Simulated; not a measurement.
**Mg, hcp: geometry optimisation**

All numbers below come from DFT, revPBE, plane waves (420 eV) with PAW, scalar-relativistic. The PAW files were generated under PBE, with cores re-solved for the functional.

k-point mesh 11×11×6, Fermi-Dirac smearing 0.1 eV, no spin polarisation. Cell and atoms relax.

Starting structure:

```cif
data_structure
_symmetry_space_group_name_H-M 'P 1'
_symmetry_Int_Tables_number 1
_cell_length_a 3.2093
_cell_length_b 3.2093
_cell_length_c 5.2103
_cell_angle_alpha 90.000
_cell_angle_beta 90.000
_cell_angle_gamma 120.000
_cell_volume 46.47
loop_
_atom_site_label
_atom_site_type_symbol
_atom_site_fract_x
_atom_site_fract_y
_atom_site_fract_z
_atom_site_occupancy
Mg1 Mg 0.33333 0.66667 0.25000 1
Mg2 Mg 0.66667 0.33333 0.75000 1
```

**Question.** What cell does the relaxation end in?

**Answer.** P6_3/mmc with a = 3.224 Å, c = 5.234 Å (c/a = 1.624); 23.56 Å³ per atom against 23.24 at the start (1.4 %).

**Question.** How much energy does the relaxation gain?

**Answer.** 0.5 meV per atom.

Time and hardware: a run of the revPBE relaxation behind this (2 atoms in its input) needed 3 s (wall time) on 4 threads (processor not recorded). The program was a development build.
